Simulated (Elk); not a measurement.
# KBr in Elk: the effect of functional

KBr:

```
CELL_PARAMETERS angstrom
0.00000 3.30000 3.30000
3.30000 0.00000 3.30000
3.30000 3.30000 0.00000
ATOMIC_POSITIONS crystal
Br 0.50000 0.50000 0.50000
K 0.00000 0.00000 0.00000
```

Alike in all runs:

- Program: Elk 11.2.3 (patched build)
- Task: band structure
- Potentials or basis: APW+lo
- rgkmax: 8
- k mesh: 7 × 7 × 7
- Occupations: fermi-dirac, width 0.05 eV
- Spin: no spin polarisation

Problem. One run gave: gap on the mesh 4.30 eV. Which functional did it use?
A. TB-mBJ
B. PBE
C. PBEsol
D. LDA

Solution. C.

```csv
functional,gap on the mesh (eV)
PBE,4.46
LDA,4.04
PBEsol,4.30
TB-mBJ,6.96
```

Caveats: this is a model potential without an energy functional, so only levels have meaning (some runs).

Time and hardware: 4 timed runs behind this (inputs of 2 atoms) took 13 to 68 s of wall time each, on 2 threads of Arm Neoverse V1. The hosts were shared with other jobs.
